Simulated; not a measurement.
Space group C2/m (No. 12). a = 7.834 Å, b = 7.825 Å, c = 5.474 Å, α = 90.00°, β = 134.05°, γ = 90.00°
```tsv
atom	site	symmetry	x	y	z
Ge	4i	m	0.7699	0.5000	0.4980
Pt	4h	2	0.0000	0.7347	0.5000
Pt	4i	m	0.2201	0.5000	0.0452
Pt	4g	2	0.0000	0.1988	0.0000
```

Equation of state of this GePt$_{3}$ structure (not necessarily the ground state), with shape and atoms relaxed at each volume where symmetry leaves them free. It has no gap at any of these volumes. Level of theory: DFT PBEsol, scalar-relativistic, plane waves, PAW.

Plane waves to 420 eV, a k mesh through Γ of 8×8×10 on the computed 8-atom cell and Gaussian smearing (0.10 eV); no spin polarisation.

```csv
V (Å³/atom),E − E(largest V) (meV/atom),P (GPa)
13.266,115.17,41.05
13.718,18.94,27.65
14.170,-43.05,16.64
14.623,-76.72,7.53
15.075,-86.98,0.00
15.527,-77.93,-6.19
15.979,-53.00,-11.28
16.582,0.00,-16.62
```

Problem. Fit a third-order Birch–Murnaghan equation to E(V).

Solution. V0 = 15.08 Å³/atom, B0 = 227 GPa, B0' = 5.4.

Spin-orbit coupling is left out, which matters for the bands of heavy elements.

Time and hardware: 7 of the runs behind this (PBEsol fixed-volume relaxation; inputs of 8 atoms) needed 86 s to 2.2 min of wall time each (median 1.9 min), on 2 threads of AMD EPYC 9R45 (Zen 5). The hosts were shared with other jobs. The program was a development build.
